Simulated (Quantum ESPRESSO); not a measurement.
# AlAs (F-43m) in Quantum ESPRESSO: a series of runs, part 3 of 3

Quantum ESPRESSO 7.5. Earlier steps stand in the parts before.

## Step 4: Phonons, vdW-DF-cx

pw.in reads:

```
&CONTROL
  calculation = 'scf'
  prefix = 'pwscf'
  outdir = './tmp'
  pseudo_dir = './pseudo'
  tprnfor = .true.
  tstress = .true.
  disk_io = 'low'
/
&SYSTEM
  ibrav = 0
  nat = 2
  ntyp = 2
  ecutwfc = 84
  nbnd = 15
  input_dft = 'vdw-df-cx'
  occupations = 'smearing'
  smearing = 'fd'
  degauss = 0.00367493
/
&ELECTRONS
  conv_thr = 4d-10
  electron_maxstep = 120
  mixing_beta = 0.5
/
ATOMIC_SPECIES
As    74.9216 As.upf
Al    26.9815 Al.upf
CELL_PARAMETERS angstrom
   0.0000000000    2.8304000000    2.8304000000
   2.8304000000    0.0000000000    2.8304000000
   2.8304000000    2.8304000000    0.0000000000
ATOMIC_POSITIONS crystal
As     0.7500000000    0.7500000000    0.7500000000
Al     0.0000000000    0.0000000000    0.0000000000
K_POINTS automatic
6 6 6 1 1 1
```

scf2.in reads:

```
&CONTROL
  calculation = 'scf'
  prefix = 'pwscf'
  outdir = './tmp'
  pseudo_dir = './pseudo'
  tprnfor = .true.
  tstress = .true.
  disk_io = 'low'
/
&SYSTEM
  ibrav = 0
  nat = 2
  ntyp = 2
  ecutwfc = 84
  nbnd = 15
  input_dft = 'vdw-df-cx'
  occupations = 'fixed'
/
&ELECTRONS
  conv_thr = 1d-13
  electron_maxstep = 120
  mixing_beta = 0.5
  startingpot = 'file'
  startingwfc = 'file'
/
ATOMIC_SPECIES
As    74.9216 As.upf
Al    26.9815 Al.upf
CELL_PARAMETERS angstrom
   0.0000000000    2.8304000000    2.8304000000
   2.8304000000    0.0000000000    2.8304000000
   2.8304000000    2.8304000000    0.0000000000
ATOMIC_POSITIONS crystal
As     0.7500000000    0.7500000000    0.7500000000
Al     0.0000000000    0.0000000000    0.0000000000
K_POINTS automatic
6 6 6 1 1 1
```

ph.in reads:

```
phonons of AlAs
&INPUTPH
  prefix = 'pwscf'
  outdir = './tmp'
  tr2_ph = 1d-16
  fildyn = 'dyn'
  niter_ph = 60
  alpha_mix(1) = 0.7
  epsil = .true.
/
0.0000000000 0.0000000000 0.0000000000
```

dynmat.in reads:

```
&INPUT
  fildyn = 'dyn'
  asr = 'crystal'
  lperm = .true.
  filout = 'dynmat.disp'
  fileig = 'dynmat.eig'
/
```

dynmat_lo.in reads:

```
&INPUT
  fildyn = 'dyn'
  asr = 'crystal'
  filout = 'dynmat_lo.disp'
  fileig = 'dynmat_lo.eig'
  q(1) = 0
  q(2) = 0
  q(3) = 1
/
```

Potentials or basis: PseudoDojo 0.4.1 SR PBE standard.

The run is started by

```sh
> OMP_NUM_THREADS=1 pw.x -in pw.in > pw.out
> OMP_NUM_THREADS=1 pw.x -in scf2.in > scf2.out
> OMP_NUM_THREADS=1 ph.x -in ph.in > ph.out
> OMP_NUM_THREADS=1 dynmat.x -in dynmat.in > dynmat.out
> OMP_NUM_THREADS=1 dynmat.x -in dynmat_lo.in > dynmat_lo.out
```

pw.out:

```text
This program is part of the open-source Quantum ESPRESSO suite
     for quantum simulation of materials; please cite
         "P. Giannozzi et al., J. Phys.:Condens. Matter 21 395502 (2009);
         "P. Giannozzi et al., J. Phys.:Condens. Matter 29 465901 (2017);
         "P. Giannozzi et al., J. Chem. Phys. 152 154105 (2020);
     in publications or presentations arising from this work. More details at

     IMPORTANT: XC functional enforced from input :
     Exchange-correlation= VDW-DF-CX
                           (   1   4  27   0   1   0   0)
     Any further DFT definition will be discarded
     Please, verify this is what you really want

     Message from routine setup:
     using ibrav=0 with symmetry is DISCOURAGED, use correct ibrav instead

     G-vector sticks info
     --------------------
     sticks:   dense  smooth     PW     G-vecs:    dense   smooth      PW
     Sum        1333    1333    385                31879    31879    5065

     Using Slab Decomposition

     bravais-lattice index     =            0
     lattice parameter (alat)  =       7.5642  a.u.
     unit-cell volume          =     306.0343 (a.u.)^3
     number of atoms/cell      =            2
     number of atomic types    =            2
     number of electrons       =        18.00
     number of Kohn-Sham states=           15
     kinetic-energy cutoff     =      84.0000  Ry
     charge density cutoff     =     336.0000  Ry
     scf convergence threshold =      4.0E-10
     mixing beta               =       0.5000
     number of iterations used =            8  plain     mixing
     Exchange-correlation= VDW-DF-CX
                           (   1   4  27   0   1   0   0)

     celldm(1)=   7.564177  celldm(2)=   0.000000  celldm(3)=   0.000000
     celldm(4)=   0.000000  celldm(5)=   0.000000  celldm(6)=   0.000000

     crystal axes: (cart. coord. in units of alat)
               a(1) = (   0.000000   0.707107   0.707107 )
               a(2) = (   0.707107   0.000000   0.707107 )
               a(3) = (   0.707107   0.707107   0.000000 )

     reciprocal axes: (cart. coord. in units 2 pi/alat)
               b(1) = ( -0.707107  0.707107  0.707107 )
               b(2) = (  0.707107 -0.707107  0.707107 )
               b(3) = (  0.707107  0.707107 -0.707107 )

     PseudoPot. # 1 for As read from file:
     As.upf
     Pseudo is Norm-conserving + core correction, Zval = 15.0
     Generated using ONCVPSP code by D. R. Hamann
     Using radial grid of 1358 points,  6 beta functions with:
                l(1) =   0
                l(2) =   0
                l(3) =   1
                l(4) =   1
                l(5) =   2
                l(6) =   2

     PseudoPot. # 2 for Al read from file:
     Al.upf
     Pseudo is Norm-conserving + core correction, Zval =  3.0
     Generated using ONCVPSP code by D. R. Hamann
     Using radial grid of 1876 points,  6 beta functions with:
                l(1) =   0
                l(2) =   0
                l(3) =   1
                l(4) =   1
                l(5) =   2
                l(6) =   2

     atomic species   valence    mass     pseudopotential
     As               15.00    74.92160     As( 1.00)
     Al                3.00    26.98150     Al( 1.00)

     24 Sym. Ops. (no inversion) found

   Cartesian axes

     site n.     atom                  positions (alat units)
         1        As     tau(   1) = (   1.0606602   1.0606602   1.0606602  )
         2        Al     tau(   2) = (   0.0000000   0.0000000   0.0000000  )

     number of k points=    28  Fermi-Dirac smearing, width (Ry)=  0.0037
                       cart. coord. in units 2pi/alat
        k(    1) = (   0.0589256   0.0589256   0.0589256), wk =   0.0185185
        k(    2) = (   0.1767767   0.1767767  -0.0589256), wk =   0.0555556
        k(    3) = (   0.2946278   0.2946278  -0.1767767), wk =   0.0555556
        k(    4) = (  -0.2946278  -0.2946278   0.4124790), wk =   0.0555556
        k(    5) = (  -0.1767767  -0.1767767   0.2946278), wk =   0.0555556
        k(    6) = (  -0.0589256  -0.0589256   0.1767767), wk =   0.0555556
[... 20 lines left out ...]
        k(   27) = (   0.2946278   0.2946278   0.2946278), wk =   0.0185185
        k(   28) = (  -0.2946278  -0.2946278   0.8838835), wk =   0.0555556

     Dense  grid:    31879 G-vectors     FFT dimensions: (  45,  45,  45)

     Initial potential from superposition of free atoms

     starting charge      17.9973, renormalised to      18.0000

     %%%%%%%%%%%%%%%%%%%%%%%%%%%%%%%%%%%%%%%%%%%%%%%%%%%%%%%%%%%%%%%%%%%%%%%%
     %                                                                      %
     % You are using vdW-DF, which was implemented by the Thonhauser group. %
     % Please cite the following two papers that made this development      %
     % possible and the two reviews that describe the various versions:     %
     %                                                                      %
     %   T. Thonhauser et al., PRL 115, 136402 (2015).                      %
     %   T. Thonhauser et al., PRB 76, 125112 (2007).                       %
     %   K. Berland et al., Rep. Prog. Phys. 78, 066501 (2015).             %
     %   D.C. Langreth et al., J. Phys.: Condens. Matter 21, 084203 (2009). %
     %                                                                      %
     % If you are calculating stress with vdW-DF, please also cite:         %
     %                                                                      %
     %   R. Sabatini et al., J. Phys.: Condens. Matter 24, 424209 (2012).   %
     %                                                                      %
     %%%%%%%%%%%%%%%%%%%%%%%%%%%%%%%%%%%%%%%%%%%%%%%%%%%%%%%%%%%%%%%%%%%%%%%%

     %%%%%%%%%%%%%%%%%%%%%%%%%%%%%%%%%%%%%%%%%%%%%%%%%%%%%%%%%%%%%%%%%%%%%%%%
     %                                                                      %
     %  vdW-DF NEWS:                                                        %
     %                                                                      %
     %  * vdW-DF3 is now available. DOI: 10.1021/acs.jctc.0c00471           %
     %    use with input_dft = 'vdW-DF3-opt1' or 'vdW-DF3-opt2'             %
     %                                                                      %
     %  * Unscreened and range-separated hybrid vdW-DF-cx functionals       %
     %    DOI: 10.1063/1.4986522 and 10.1088/1361-648X/ac2ad2               %
     %    use with input_dft = 'vdW-DF-cx0'    and 'vdW-DF-ahcx'            %
     %  * Unscreened and range-separated hybrid vdW-DF2-b86r functionals    %
     %    DOI: 10.1063/1.4986522 and DOI: 10.1103/PhysRevX.12.041003        %
     %    use with input_dft = 'vdW-DF2-br0' and 'vdW-DF2-ahbr'             %
     %                                                                      %
     %%%%%%%%%%%%%%%%%%%%%%%%%%%%%%%%%%%%%%%%%%%%%%%%%%%%%%%%%%%%%%%%%%%%%%%%

     Starting wfcs are   13 randomized atomic wfcs +    2 random wfcs

     Self-consistent Calculation

     iteration #  1     ecut=    84.00 Ry     beta= 0.50
     Davidson diagonalization with overlap
     ethr =  1.00E-02,  avg # of iterations =  7.6

     Threshold (ethr) on eigenvalues was too large:
     Diagonalizing with lowered threshold

     Davidson diagonalization with overlap
     ethr =  4.04E-04,  avg # of iterations =  1.7

     total energy              =    -216.39121339 Ry
     estimated scf accuracy    <       0.07353564 Ry

     iteration #  2     ecut=    84.00 Ry     beta= 0.50
     Davidson diagonalization with overlap
     ethr =  4.09E-04,  avg # of iterations =  1.9
[... 50 lines left out ...]
     total energy              =    -216.39796766 Ry
     estimated scf accuracy    <          7.6E-10 Ry

     iteration # 10     ecut=    84.00 Ry     beta= 0.50
     Davidson diagonalization with overlap
     ethr =  4.24E-12,  avg # of iterations =  1.3

     End of self-consistent calculation

          k = 0.0589 0.0589 0.0589 (  3927 PWs)   bands (ev):

   -27.7609 -27.7609 -27.7609 -27.7487 -27.7487  -5.4130   5.6213   6.3255
     6.3255   8.9603  10.8675  10.8996  10.8996  15.1466  15.1466

          k = 0.1768 0.1768-0.0589 (  3967 PWs)   bands (ev):

   -27.7609 -27.7606 -27.7605 -27.7487 -27.7486  -5.0669   3.7951   5.5036
     6.2018   9.6202  11.1274  11.1771  12.2115  14.0439  15.1320
[... 63 lines left out ...]
   -27.7606 -27.7600 -27.7598 -27.7486 -27.7484  -4.0874   1.2843   4.4892
     5.3357   9.6571  10.7695  12.0579  13.7882  15.8000  16.9965

          k =-0.6482 0.0589 0.0589 (  3984 PWs)   bands (ev):

   -27.7617 -27.7590 -27.7590 -27.7492 -27.7478  -3.5915   1.1324   3.9989
     4.3114   8.0907   9.0873  16.0025  16.0974  17.5137  18.4878

          k =-0.5303 0.1768-0.0589 (  3992 PWs)   bands (ev):

   -27.7612 -27.7596 -27.7593 -27.7490 -27.7480  -3.8800   1.5924   3.8068
     4.4766   9.0939  10.4133  12.9306  14.8011  16.7184  17.8401

          k =-0.4125 0.0589 0.0589 (  3992 PWs)   bands (ev):

   -27.7614 -27.7597 -27.7597 -27.7490 -27.7481  -4.4368   2.5428   4.7112
     4.8646   8.9254  10.0291  13.2201  13.7115  15.2490  17.1065

          k = 0.1768 0.1768 0.1768 (  3966 PWs)   bands (ev):
[... 41 lines left out ...]
   -27.7606 -27.7600 -27.7600 -27.7485 -27.7485  -4.2186   1.1537   5.6282
     5.6282   8.6270  11.1910  11.1910  14.1384  16.7126  16.7419

          k =-0.2946-0.2946 0.8839 (  3977 PWs)   bands (ev):

   -27.7605 -27.7600 -27.7598 -27.7486 -27.7484  -3.9357   1.0990   4.1260
     5.2988   9.4987  11.1904  12.0270  14.5633  15.8369  16.2759

     the Fermi energy is     7.2014 ev

!    total energy              =    -216.39796766 Ry
     estimated scf accuracy    <          8.3E-11 Ry
     smearing contrib. (-TS)   =      -0.00000000 Ry
     internal energy E=F+TS    =    -216.39796766 Ry

     The total energy is F=E-TS. E is the sum of the following terms:
     one-electron contribution =    -134.95968871 Ry
     hartree contribution      =      74.81064709 Ry
     xc contribution           =     -49.21020000 Ry
     ewald contribution        =    -107.03872604 Ry

     convergence has been achieved in  10 iterations

     Forces acting on atoms (cartesian axes, Ry/au):

     atom    1 type  1   force =     0.00000000    0.00000000    0.00000000
     atom    2 type  2   force =     0.00000000    0.00000000    0.00000000

     Total force =     0.000000     Total SCF correction =     0.000000

     Computing stress (Cartesian axis) and pressure

          total   stress  (Ry/bohr**3)                   (kbar)     P=        7.81
   0.00005307  -0.00000000   0.00000000            7.81       -0.00        0.00
  -0.00000000   0.00005307   0.00000000           -0.00        7.81        0.00
   0.00000000   0.00000000   0.00005307            0.00        0.00        7.81

=------------------------------------------------------------------------------=
   JOB DONE.
=------------------------------------------------------------------------------=
```

Results:

```
Free energy                                             : -2944.2443 eV
Pressure after relaxing                                 : 0.8 GPa
Electronic dielectric tensor (diagonal)                 : 9.21
Born charges (mean of the diagonal)                     : As -2.15; Al +2.15 e
Highest phonon frequency at Γ, LO-TO splitting left out : 357 cm⁻¹
Static dielectric tensor (diagonal)                     : 11.19
```

Levels at points of the mesh, in eV from the valence-band top:
```
           k point  band 6  band 7  band 8  band 9  band 10  band 11  band 12  band 13
(0.08, 0.08, 0.08)  -11.74   -0.70    0.00    0.00     2.63     4.54     4.57     4.57
```

Phonon frequencies in cm⁻¹ (negative: imaginary):
```csv
q point,frequencies
"(0.000, 0.000, 0.000)",-6 -6 -6 357 357 357
```

Electronic dielectric tensor:
```
9.21 0.00 0.00
0.00 9.21 0.00
0.00 0.00 9.21
```

Born effective charge tensors (e):
atom 1, As
```
-2.15  0.00  0.00
 0.00 -2.15  0.00
 0.00  0.00 -2.15
```
atom 2, Al
```
2.15 0.00 0.00
0.00 2.15 0.00
0.00 0.00 2.15
```

Optical modes at Γ, degenerate ones joined, polar ones without the macroscopic field:
| cm⁻¹ | components | symmetry | active in | IR intensity, summed ((D/Å)²/amu) |
| --- | --- | --- | --- | --- |
| 357 | 3 | T2 | IR and Raman | 16.15 |

Zone-centre frequencies without and with the macroscopic field along z (cm⁻¹):
|  | optical modes in rising order |
| --- | --- |
| without | 357 357 357 |
| with the field | 357 357 394 |

Static dielectric tensor, electrons and zone-centre modes:
```
11.19  0.00  0.00
 0.00 11.19  0.00
 0.00  0.00 11.19
```

Caveat: the potentials were made for another functional, which shifts forces and pressure.

## Step 5: Summary

| task | level | potentials or basis | cell | k mesh | cutoff (eV) | form of the LDA correlation | k mesh for the Wannier functions | projections | pressure (GPa) |
| --- | --- | --- | --- | --- | --- | --- | --- | --- | --- |
| Wannier functions | LDA | PseudoDojo 0.4.1 SR LDA standard | as given | 6 × 6 × 6 | 1088 | PW92 | 5 × 5 × 5 | As sp, Al sp | -1.5 |
| phonons and Raman activities | LDA | PseudoDojo 0.4.1 SR LDA standard | relaxed | 4 × 4 × 4, shifted | 1088 | PW92 | - | - | -0.1 |
| phonons | vdW-DF-cx | PseudoDojo 0.4.1 SR PBE standard | relaxed | 6 × 6 × 6, shifted | 1143 | - | - | - | 0.8 |

Alike in all rows: no spin polarisation; smearing fermi-dirac 0.05 eV.

Caveats: the Wannier minimisation didn't converge (some runs); the potentials were made for another functional, which shifts forces and pressure (some runs).

Total energies depend on the potentials used, so only differences within one code and one set of settings carry meaning.

## Step 6: How close it comes

Step 3. A measured high-frequency dielectric constant of AlAs is 8.16 (a printed reference work, textbook); the calculated 9.82 misses it by +20.3 %.

Step 4. Measured high-frequency dielectric constant of AlAs: 8.16 (a printed reference work, textbook). This calculation gives 9.21 (+12.8 %).
